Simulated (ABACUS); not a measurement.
Here is an ABACUS 3.10.1 calculation.

The input INPUT:

```
INPUT_PARAMETERS
suffix              ThTe
calculation         scf
basis_type          pw
pseudo_dir          ./
symmetry            1
dft_functional      pbe
ecutwfc             83
pseudo_rcut         10
nspin               1
nbands              23
ks_solver           dav
smearing_method     fd
smearing_sigma      0.00367493
scf_thr             1e-08
scf_nmax            100
mixing_type         broyden
mixing_beta         0.7
cal_force           1
cal_stress          1
kpar                4
```

File STRU:

```
ATOMIC_SPECIES
Th 232.0377 Th.upf
Te 127.6000 Te.upf

LATTICE_CONSTANT
1.8897261246

LATTICE_VECTORS
3.8380000000 0.0000000000 0.0000000000
0.0000000000 3.8380000000 0.0000000000
0.0000000000 0.0000000000 3.8380000000

ATOMIC_POSITIONS
Direct

Th
0.0
1
0.5000000000 0.5000000000 0.5000000000 1 1 1

Te
0.0
1
0.0000000000 0.0000000000 0.0000000000 1 1 1
```

Contents of KPT:

```
K_POINTS
0
Gamma
7 7 7 0 0 0
```

Potentials or basis: PseudoDojo NC SR 0.4.1 PBE standard, unnamed-code NC actinides, plane waves.

Launch:

```console
$ OMP_NUM_THREADS=1 mpirun -np 4 abacus > log
```

(1) Predict the pressure.

(2) Estimate the band gap on the k mesh.

## Answers

(1) 1.3 GPa.

(2) none (metal or under the smearing width).

Caveat: there are fewer bands than atomic start orbitals, so a level may be missed at k points of high symmetry; spin-orbit coupling is left out, which moves the levels of the heavy elements.

Cost: the PBE single point behind this (2 atoms in its input) needed 13 s of wall time on 4 MPI ranks of Intel Xeon 6975P-C (Granite Rapids). The host was shared with other jobs, which can slow a run.
